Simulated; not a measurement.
# TiCo3 (Pm-3m): notebook

Aim: see how the results for TiCo3 move with the level of theory and the settings. Levels: PBE, PBEsol. Tasks: relaxation of the atoms, single point.

Everything below comes from runs of the program. Logs are shortened: lines on timing, memory, paths and dates and some standing lists are left out, and cuts for length are marked.

## Step 1: The structure

It takes space group Pm-3m (No. 221, cubic). The conventional cell has a = 3.571 Å, b = 3.571 Å, c = 3.571 Å, α = 90.00°, β = 90.00°, γ = 90.00°. Co (site symmetry 4/mmm) has 8 Co at 2.53 Å and 4 Ti at 2.53 Å as nearest neighbours. Ti (site symmetry m-3m) is surrounded by 12 Co at 2.53 Å.

## Step 2: Relaxation of the atoms, PBE, collinear spin, ferromagnetic start

File input.yaml:

```yaml
crystal:
  lattice:
    - [3.571, 0.0, 0.0]
    - [0.0, 3.571, 0.0]
    - [0.0, 0.0, 3.571]
  atoms:
    - { symbol: Co, position: [0.5, 0.5, 0.0], spin: 2.0 }
    - { symbol: Co, position: [0.5, 0.0, 0.5], spin: 2.0 }
    - { symbol: Co, position: [0.0, 0.5, 0.5], spin: 2.0 }
    - { symbol: Ti, position: [0.0, 0.0, 0.0], spin: 1.0 }
hamiltonian:
  xc: pbe
  pseudopotentials: { kind: paw }
magnetization:
  spin_polarized: true
kpoints:
  mp_grid: { grid: [6, 6, 6] }
scf:
  occupations: { method: fermi_dirac, width: 0.05 }
output:
  forces: true
  stress: true
  eigenvalues: true
relax:
  f_tol: 0.01
  max_steps: 40
```

Potentials or basis: built-in PAW.

Started as:

```sh
dft run input.yaml --threads 2 --pin off --max-ram 5632MiB --backend cpu --events-out ev --progress --plain --runs-dir out
```

Log:

```text
Warning: output.stress: scf.convergence.dr2_threshold = 1e-7 eV (the SCF's general default) is looser than the 4e-10 eV advised for a printed stress (1e-10 eV for each atom of the cell: 4). What an SCF threshold leaves in a stress goes as its square root, and in the free energy as the threshold itself, and one threshold admits the most on a small cell: of the crystals measured, under no hybrid functional and no lock of the moments, on runs that ended without the residual-converged pass, on stresses that held no estimate of that error, the worst erred by over 100 MPa in a component at 1e-7 eV an atom and by under 5 at 1e-10. Every solve of this run answers to scf.convergence.dr2_threshold, and the tensor of one is reported: a single SCF on the reported geometry and on this run's grids (its basis.xc_grid and basis.ecutrho_ratio typed), with scf.convergence.dr2_threshold at 4e-10 eV or tighter, prints it and tightens no other solve. Else set scf.convergence.dr2_threshold to 4e-10 eV or tighter. The threshold is an SCF's pass mark: one that does not reach it within its budget of iterations ends unconverged, or closes short of it on a stop that the run arms, and scf.convergence.dr2_threshold's page says what that costs each kind of run
Warning: RAYON_NUM_THREADS=2 ignored (pool sized by the plan → 2); use --threads N
Engine: dft, x86_64-unknown-linux-gnu
Pseudopotentials: kind: paw
Pseudopotential: Co, paw, valence charge 17, recommended cutoff 420 eV (normal), Co.paw
Pseudopotential: Ti, paw, valence charge 12, recommended cutoff 420 eV (normal), Ti.paw
Functional definition: PBE
  parameter kappa = 0.804
  parameter beta = 0.06672455060314922
  exchange = pbe_x(kappa = kappa, mu = beta*pi^2/3)
  correlation = pbe_c(beta = beta)
Crystal: 4 atoms, lattice volume = 45.538 Å³
Basis set: ecut = 420 eV, 895 PW (Γ), exchange–correlation on 48×48×48 points (8 copies of the dense FFT grid, shifted against one another)
Bands: 42, of which v1, the nominal top of the filled ones, is band 32 counted from 1 (31 counted from 0)
Symmetry: 48 space group operations
Space group: Pm-3m (ITA 221), of the structure as read, at distance tolerance 3.6e-5 Å
Magnetic group: BNS 221.92 (UNI 1594), of the structure as read, at distance tolerance 3.6e-5 Å
k-points: 20 of 216
Non-local potential: Co, projectors of the file, l = 0: 3, l = 1: 2, l = 2: 3, l = 3: 1
Non-local potential: Ti, projectors of the file, l = 0: 3, l = 1: 2, l = 2: 3, l = 3: 1
PAW form: soft (Blöchl's): semilocal exchange-correlation on the pseudo side does not see the compensation charge
PAW one-centre angular grid: Co, 590 points (default); XC on 64 Gauss nodes
PAW one-centre angular grid: Ti, 590 points (default); XC on 64 Gauss nodes
Initial density: superposition of atomic densities (chi_scale 0.1, normalization cell)
Starting moments: Σ|m| = 7 μB on 4 of 4 sites
Initial wavefunctions: pseudopotential atomic-orbital guess
Functional: x = pbe(κ = 0.804, μ = 0.2195149727645171), c = pbe(β = 0.06672455060314922)
SCF iter   1: F=—  HF=-17876.534552 eV  |F-HF|=—  |Δ(HF+E_count)|=         —  Δρ=1.13e-1 (↑1.13e-1 ↓4.48e-2)  dr2=4.50e0  dr2_m=1.37e0  M=4.120 μB ∫|m|=4.437 μB  β_m=0.30  ethr=3.10e-3  ⟨swp⟩=5.3  Hψ=5297  notcnv=0  defer=5
Mixer restart at iter 1: flushing history
preconditioner: auto → Kerker (q_TF=auto, 2.880 Å⁻¹)  [metal: Δε(μ)=0.012 eV  Ē_g=6.708 eV  σ=0.050 eV  W_gap=0.06  n_scr=18 (ndim 8)  ℏωp=30.6 eV  f_vac=0.000  D(μ)=7.30/eV (n_scr^D=122)]
spin=Collinear: Kerker preconditioning applied to the charge; magnetization (m = ρ↑ − ρ↓) channel mixes plain (no charge-response kernel on spin).
SCF iter   2: F=—  HF=-17875.389585 eV  |F-HF|=—  |Δ(HF+E_count)|=    1.14e0  Δρ=6.71e-2 (↑6.71e-2 ↓4.69e-2)  dr2=7.70e-1  dr2_m=1.21e0  M=3.569 μB ∫|m|=4.219 μB  β_m=0.45  ethr=3.10e-3  ⟨swp⟩=2.0  Hψ=2840  notcnv=0  defer=71
SCF iter   3: F=—  HF=-17877.312929 eV  |F-HF|=—  |Δ(HF+E_count)|=    1.92e0  Δρ=4.88e-2 (↑4.10e-2 ↓4.88e-2)  dr2=3.54e-1  dr2_m=7.73e-1  M=2.960 μB ∫|m|=4.029 μB  β_m=0.62  ethr=1.22e-3  ⟨swp⟩=2.9  Hψ=2721  notcnv=0  defer=71
SCF iter   4: F=—  HF=-17879.018809 eV  |F-HF|=—  |Δ(HF+E_count)|=    1.71e0  Δρ=2.39e-2 (↑1.49e-2 ↓2.39e-2)  dr2=4.23e-1  dr2_m=3.45e-2  M=2.739 μB ∫|m|=3.871 μB  β_m=0.65  ethr=5.62e-4  ⟨swp⟩=2.5  Hψ=2403  notcnv=0  defer=72
SCF iter   5: F=—  HF=-17879.163989 eV  |F-HF|=—  |Δ(HF+E_count)|=   1.45e-1  Δρ=2.86e-3 (↑2.72e-3 ↓2.86e-3)  dr2=3.09e-3  dr2_m=1.95e-3  M=2.677 μB ∫|m|=3.819 μB  β_m=0.79  ethr=5.62e-4  ⟨swp⟩=2.4  Hψ=2817  notcnv=0  defer=86
SCF iter   6: F=—  HF=-17879.177683 eV  |F-HF|=—  |Δ(HF+E_count)|=         —  Δρ=3.89e-3 (↑3.89e-3 ↓3.27e-3)  dr2=1.17e-2  dr2_m=8.07e-4  M=2.638 μB ∫|m|=3.808 μB  β_m=0.79  ethr=4.90e-6  ⟨swp⟩=2.0  Hψ=3410  notcnv=0  defer=86
Mixer restart at iter 6: flushing history
SCF iter   7: F=—  HF=-17879.180201 eV  |F-HF|=—  |Δ(HF+E_count)|=   2.52e-3  Δρ=2.22e-3 (↑2.22e-3 ↓1.65e-3)  dr2=2.94e-3  dr2_m=1.18e-4  M=2.649 μB ∫|m|=3.819 μB  β_m=0.69  ethr=4.90e-6  ⟨swp⟩=2.1  Hψ=3277  notcnv=0  defer=86
SCF iter   8: F=—  HF=-17879.178816 eV  |F-HF|=—  |Δ(HF+E_count)|=   1.38e-3  Δρ=1.44e-3 (↑1.44e-3 ↓8.44e-4)  dr2=1.82e-3  dr2_m=8.12e-5  M=2.640 μB ∫|m|=3.807 μB  β_m=0.67  ethr=4.66e-6  ⟨swp⟩=2.0  Hψ=3271  notcnv=0  defer=86
SCF iter   9: F=—  HF=-17879.178528 eV  |F-HF|=—  |Δ(HF+E_count)|=   2.88e-4  Δρ=4.49e-4 (↑4.49e-4 ↓1.96e-4)  dr2=8.84e-5  dr2_m=2.76e-5  M=2.641 μB ∫|m|=3.804 μB  β_m=0.83  ethr=2.89e-6  ⟨swp⟩=1.6  Hψ=1780  notcnv=0  defer=86
SCF iter  10: F=—  HF=-17879.178537 eV  |F-HF|=—  |Δ(HF+E_count)|=   9.40e-6  Δρ=1.50e-4 (↑1.50e-4 ↓1.46e-4)  dr2=4.68e-6  dr2_m=7.99e-6  M=2.641 μB ∫|m|=3.801 μB  β_m=0.92  ethr=1.40e-7  ⟨swp⟩=1.8  Hψ=1995  notcnv=0  defer=86
SCF iter  11: F=—  HF=-17879.178543 eV  |F-HF|=—  |Δ(HF+E_count)|=   5.32e-6  Δρ=1.47e-4 (↑1.47e-4 ↓5.64e-5)  dr2=9.83e-6  dr2_m=1.54e-6  M=2.640 μB ∫|m|=3.799 μB  β_m=0.94  ethr=7.43e-9  ⟨swp⟩=2.0  Hψ=2533  notcnv=0  defer=86
SCF iter  12: F=—  HF=-17879.178541 eV  |F-HF|=—  |Δ(HF+E_count)|=   2.27e-6  Δρ=3.59e-5 (↑3.59e-5 ↓3.01e-5)  dr2=1.49e-6  dr2_m=3.18e-8  M=2.640 μB ∫|m|=3.798 μB  β_m=0.88  ethr=7.43e-9  ⟨swp⟩=2.1  Hψ=2358  notcnv=0  defer=86
SCF iter  13: F=—  HF=-17879.178540 eV  |F-HF|=—  |Δ(HF+E_count)|=   1.75e-7  Δρ=6.16e-6 (↑4.22e-6 ↓6.16e-6)  dr2=4.37e-8  dr2_m=7.50e-10  M=2.640 μB ∫|m|=3.798 μB  β_m=0.94  ethr=2.37e-9  ⟨swp⟩=1.7  Hψ=1837  notcnv=0  defer=86
SCF iter  14: F=-17879.178540 eV  HF=-17879.178540 eV  |F-HF|=7.18e-9  |Δ(HF+E_count)|=  3.06e-10  Δρ=2.36e-6 (↑1.78e-6 ↓2.36e-6)  dr2=8.56e-9  dr2_m=5.01e-11  M=2.640 μB ∫|m|=3.798 μB  ethr=6.94e-11  ⟨swp⟩=7.0  Hψ=5976  notcnv=0
SCF 1 converged in 14 iterations: F = -17879.178540 eV  dr2 = 8.56e-9
relax step   1: F+E_penalty+E_count = -17879.17854032 eV  Δ(F+E_penalty+E_count) = +0.000e0 eV  max|allowed force component| = 1.098e-28 eV/Å  Δτ_max = 0.0000 Å  (14 SCF iters, accepted)
SCF converged after 14 iterations
Magnetization: 2.6400 μB (32.8200 up, 30.1800 down)
Absolute magnetization: 3.7983 μB (∫|ρ↑−ρ↓|, with the PAW one-centre terms)
Spin contamination: 0.1384 ħ² per cell (⟨S²⟩ above its minimum at these occupations)
Per-site moments (μB) at R_I (Å): [(1.0678789511141817, 1.0415948051920791), (1.067878951114181, 1.0415948051920791), (1.067878951114182, 1.0415948051920791), (-0.34571424235142023, 1.0415948051920791)]
Free energy (F): -17879.178540 eV
Harris-Foulkes:  -17879.178540 eV  (|F-HF|=7.18e-9)
Internal energy: -17879.142854 eV  (E = F + TS)
E sigma→0 (E₀):  -17879.160697 eV
Entropy (-TS):   -0.035686 eV (-8.922 meV/atom)
Fermi energy:    18.440503 eV
--- Per-component energies (eV) ---
  E_band       = -830.662474
  E_kinetic    = 1644.843452
  E_local      = -9462.222647  (includes V_loc(G=0)·N_el)
  E_nonlocal   = 1366.964471
  E_hartree    = 4000.903013
  E_xc         = -578.245637
  E_vxc        = -742.587267  (∫ρ·V_xc dr)
  E_paw        = -5593.824244  (= ΣΔE_a)
  E_vpaw       = -1639.474084  (= ΣTr[D̂ρ^β])
  E_aug_tail   = 0.000338  (compensation charges beyond the density's cutoff)
  E_ewald      = -9257.561599
  E_smearing   = -0.035686  (= −TS)
  E_closure    = -0.000000  (closes the sum)
  Σ components = -17879.178540   (vs F -17879.178540, Δ=0.00e0)
--- Forces (eV/Å), atoms counted from 1 ---
  atom   1  Co     0.00000000    -0.00000000    -0.00000000
  atom   2  Co     0.00000000    -0.00000000     0.00000000
  atom   3  Co     0.00000000    -0.00000000     0.00000000
  atom   4  Ti    -0.00000000     0.00000000    -0.00000000
  max |Σ_I F_I| component: 4.19e-28 eV/Å
--- Stress (GPa, compression-positive) ---
        5.866299      -0.000000       0.000000
        0.000000       5.866299       0.000000
        0.000000       0.000000       5.866299
  P = ⅓ Tr σ = 5.8663 GPa (58.663 kbar)
--- Band table (eV; the first three rows and the last of 40) ---
  k-point 0 ↑: bands = ["-76.9965", "-76.9511", "-76.9511", "-40.3820", "-40.3820", "-40.3820", "-40.1781", "-40.1781", "-40.1781", "-40.1579", "-40.1579", "-40.1579", "-37.8590", "-14.1351", "-14.1351", "-14.1351", "10.2375", "13.7385", "13.7385", "13.9760", "14.5418", "14.5418", "14.5418", "16.6978", "16.6978", "16.6978", "17.5627", "17.5627", "18.1057", "18.4424", "18.4424", "18.4424", "20.6825", "20.6825", "21.5839", "21.5839", "21.5839", "21.8592", "21.8592", "21.8592", "29.6487", "29.7908"]
  k-point 1 ↑: bands = ["-76.9938", "-76.9538", "-76.9511", "-40.3766", "-40.3766", "-40.3730", "-40.1803", "-40.1803", "-40.1786", "-40.1708", "-40.1610", "-40.1610", "-37.8550", "-14.1523", "-14.1359", "-14.1359", "10.6090", "13.8647", "13.9644", "14.1273", "14.6626", "14.6942", "14.6942", "16.5581", "16.7887", "16.7887", "17.4225", "17.5798", "17.9360", "17.9360", "17.9676", "18.4427", "19.5966", "20.5351", "20.6524", "20.6524", "21.3661", "21.8336", "23.3088", "23.3088", "29.5615", "29.6437"]
  k-point 2 ↑: bands = ["-76.9867", "-76.9606", "-76.9510", "-40.3649", "-40.3649", "-40.3503", "-40.2009", "-40.1877", "-40.1877", "-40.1797", "-40.1652", "-40.1652", "-37.8470", "-14.1865", "-14.1375", "-14.1375", "11.6447", "13.9032", "14.5218", "14.5278", "14.9838", "15.1455", "15.1455", "16.1981", "16.7540", "16.7540", "17.0664", "17.2087", "17.2087", "17.4802", "17.6876", "17.7090", "18.4434", "19.8785", "19.8785", "20.2368", "21.0884", "21.7843", "25.3264", "25.3264", "29.1995", "29.2587"]
  k-point 19 ↓: bands = ["-75.6810", "-75.6810", "-75.6810", "-39.1225", "-39.0887", "-39.0887", "-39.0887", "-38.9174", "-38.9174", "-38.9174", "-38.8726", "-38.8726", "-38.1851", "-14.5157", "-14.5157", "-14.5157", "14.1324", "14.1324", "14.1324", "14.9441", "17.2579", "17.2579", "17.2579", "17.5491", "17.5491", "17.5491", "17.6389", "17.6389", "18.1971", "18.9981", "18.9981", "18.9981", "19.4474", "19.4474", "19.4474", "20.8004", "20.8004", "20.8004", "21.4498", "21.4498", "26.7775", "26.7775"]
--- Relaxed structure (1 steps of the walk, 1 accepted, 0 SCFs on fresh bases) ---
  F+E_penalty+E_count = -17879.17854032 eV   max|allowed force component| = 1.098e-28 eV/Å
  atoms:
    - { symbol: Co, position: [0.5, 0.5, 0.0] }
    - { symbol: Co, position: [0.5, 0.0, 0.5] }
    - { symbol: Co, position: [0.0, 0.5, 0.5] }
    - { symbol: Ti, position: [0.0, 0.0, 0.0] }
```

It took 1.6 s on 2 threads of AMD EPYC 9B45 (Zen 5), shared host; peak memory 0.44 GiB.

Results:

```yaml
Free_energy: -17879.1785 eV
Pressure_after_relaxing: 5.9 GPa
Band_gap_on_the_k_mesh: none (metal or under the smearing width)
Net_moment: 2.64 μB per cell
Absolute_moment: 3.80 μB per cell
Site_moments: Co +1.07; Ti -0.35 μB
```

Final structure:
```cif
data_structure
_symmetry_space_group_name_H-M 'P 1'
_symmetry_Int_Tables_number 1
_cell_length_a 3.5710
_cell_length_b 3.5710
_cell_length_c 3.5710
_cell_angle_alpha 90.000
_cell_angle_beta 90.000
_cell_angle_gamma 90.000
_cell_volume 45.54
loop_
_atom_site_label
_atom_site_type_symbol
_atom_site_fract_x
_atom_site_fract_y
_atom_site_fract_z
_atom_site_occupancy
Co1 Co 0.50000 0.50000 0.00000 1
Co2 Co 0.50000 0.00000 0.50000 1
Co3 Co 0.00000 0.50000 0.50000 1
Ti1 Ti 0.00000 0.00000 0.00000 1
```

Levels at points of the mesh, in eV from the Fermi level:
Spin up:
```csv
k point,band 30,band 31,band 32,band 33,band 34,band 35,band 36,band 37
"(0.00, 0.00, 0.00)",0.00,0.00,0.00,2.24,2.24,3.14,3.14,3.14
"(0.00, 0.00, -0.50)",-1.15,-1.15,-0.74,0.00,1.09,1.09,1.65,2.50
"(0.00, -0.50, -0.50)",-1.58,-1.44,-1.01,-0.92,1.59,1.59,1.62,1.62
"(-0.50, -0.50, -0.50)",-0.24,-0.24,-0.24,0.68,0.68,0.68,1.81,1.81
```
Spin down:
| k point | band 27 | band 28 | band 29 | band 30 | band 31 | band 32 | band 33 | band 34 |
| --- | --- | --- | --- | --- | --- | --- | --- | --- |
| (0.00, 0.00, 0.00) | 0.42 | 0.42 | 1.05 | 1.18 | 1.18 | 1.18 | 2.68 | 2.68 |
| (0.00, 0.00, -0.50) | -0.64 | -0.34 | -0.25 | -0.25 | 0.00 | 0.61 | 1.14 | 1.14 |
| (0.00, -0.50, -0.50) | -1.41 | -1.31 | -0.37 | -0.33 | -0.33 | -0.12 | 0.09 | 1.65 |
| (-0.50, -0.50, -0.50) | -0.80 | -0.80 | -0.24 | 0.56 | 0.56 | 0.56 | 1.01 | 1.01 |

Caveat: the relaxation stopped at its first step, so nothing moved; the starting moments weren't kept; the thresholds are loose for stress.

## Step 3: Single point, PBEsol, collinear spin, ferromagnetic start

File input.yaml:

```yaml
crystal:
  lattice:
    - [3.571, 0.0, 0.0]
    - [0.0, 3.571, 0.0]
    - [0.0, 0.0, 3.571]
  atoms:
    - { symbol: Co, position: [0.5, 0.5, 0.0], spin: 3.5 }
    - { symbol: Co, position: [0.5, 0.0, 0.5], spin: 3.5 }
    - { symbol: Co, position: [0.0, 0.5, 0.5], spin: 3.5 }
    - { symbol: Ti, position: [0.0, 0.0, 0.0], spin: 2.5 }
hamiltonian:
  xc: pbesol
  pseudopotentials: { kind: paw }
magnetization:
  spin_polarized: true
kpoints:
  mp_grid: { grid: [6, 6, 6] }
scf:
  occupations: { method: fermi_dirac, width: 0.05 }
output:
  forces: true
  stress: true
  eigenvalues: true
```

Potentials or basis: built-in PAW.

Started as:

```sh
dft run input.yaml --threads 2 --pin off --max-ram 5632MiB --backend cpu --events-out ev --progress --plain --runs-dir out
```

Run time: 1.5 s. Hardware: 2 threads of AMD EPYC 9B45 (Zen 5), shared host; peak memory 0.48 GiB.

It converged, with:

```
Free energy            : -17754.0417 eV
Pressure               : -3.6 GPa
Band gap on the k mesh : none (metal or under the smearing width)
Net moment             : 2.60 μB per cell
Absolute moment        : 3.67 μB per cell
Site moments           : Co +1.04; Ti -0.33 μB
```

Levels at points of the mesh, in eV from the Fermi level:
Spin up:
```tsv
k point	band 29	band 30	band 31	band 32	band 33	band 34	band 35	band 36	band 37	band 38
(0.00, 0.00, 0.00)	-0.27	0.04	0.04	0.04	2.28	2.28	3.12	3.12	3.12	3.45
(0.00, 0.00, -0.50)	-1.19	-1.13	-1.13	-0.68	0.04	1.10	1.10	1.68	2.51	3.35
(0.00, -0.50, -0.50)	-1.53	-1.53	-1.43	-0.98	-0.89	1.62	1.62	1.63	1.63	2.36
(-0.50, -0.50, -0.50)	-0.33	-0.20	-0.20	-0.20	0.67	0.67	0.67	1.84	1.84	1.84
```
Spin down:
```tsv
k point	band 26	band 27	band 28	band 29	band 30	band 31	band 32	band 33	band 34	band 35
(0.00, 0.00, 0.00)	-0.95	0.41	0.41	1.01	1.18	1.18	1.18	2.69	2.69	3.12
(0.00, 0.00, -0.50)	-1.85	-0.66	-0.35	-0.22	-0.22	-0.03	0.60	1.17	1.17	1.18
(0.00, -0.50, -0.50)	-1.67	-1.42	-1.27	-0.41	-0.35	-0.35	-0.07	0.09	1.68	1.68
(-0.50, -0.50, -0.50)	-0.90	-0.76	-0.76	-0.23	0.59	0.59	0.59	0.99	0.99	0.99
```

Caveat: the PAW data sets come from PBE, with cores solved anew for the run's functional, which leaves a small shift of forces and pressure; the starting moments weren't kept.
